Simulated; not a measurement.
A crystal relaxed with r2SCAN has space group P-4 (No. 81) and a = 6.430 Å, c = 12.811 Å.

| atom | site | x | y | z |
| --- | --- | --- | --- | --- |
| In | 2g | 0.5000 | 0.0000 | 0.2539 |
| In | 1c | 0.5000 | 0.5000 | 0.0000 |
| In | 1b | 0.0000 | 0.0000 | 0.5000 |
| Xx | 1d | 0.5000 | 0.5000 | 0.5000 |
| Ag | 2g | 0.0000 | 0.5000 | 0.2574 |
| Ag | 1a | 0.0000 | 0.0000 | 0.0000 |
| Te | 4h | 0.7361 | 0.2656 | 0.3834 |
| Te | 4h | 0.2503 | 0.7561 | 0.8725 |

The r2SCAN gap is direct at Γ: 0.48 eV. With PBE the gap is 0.10 eV and direct, at Γ. Meshes: r2SCAN 4×4×2, PBE 4×4×2.

Task: Which element is Xx?
A. Au
B. Cu
C. Li

Result: B. Xx is Cu: a 16-atom cell of In4CuAg3Te8 (P-4) from a materials database. In is surrounded by 4 Te at 2.81–2.82 Å; In is surrounded by 4 Te at 2.82 Å; In is surrounded by 4 Te at 2.83 Å; Cu is surrounded by 4 Te at 2.61 Å; Ag is surrounded by 4 Te at 2.79 Å; Ag is surrounded by 4 Te at 2.78 Å; Te is surrounded by 1 Cu at 2.61 Å and 1 Ag at 2.79 Å and 2 In at 2.82–2.83 Å; Te is surrounded by 2 Ag at 2.78–2.79 Å and 2 In at 2.81–2.82 Å.

No spin polarisation and no zero-point or thermal motion.

Spin-orbit coupling is left out, which matters wherever the heavy atoms make up the band edges.

Gaps or overlaps of about a tenth of an eV are at the limit of these meshes: between the points read a gap can be smaller or closed.

Wall time of the runs with 16 atoms in the input: r2SCAN single point, 8.5 s; PBE band structure, 9.5 s; PBE relaxation, 14 s; r2SCAN relaxation, 16 s. They ran on one NVIDIA H100 GPU, with 2 threads of AMD EPYC 7R13 (Zen 3). This isn't a like-for-like benchmark. The hosts were shared, and the program was a development build.
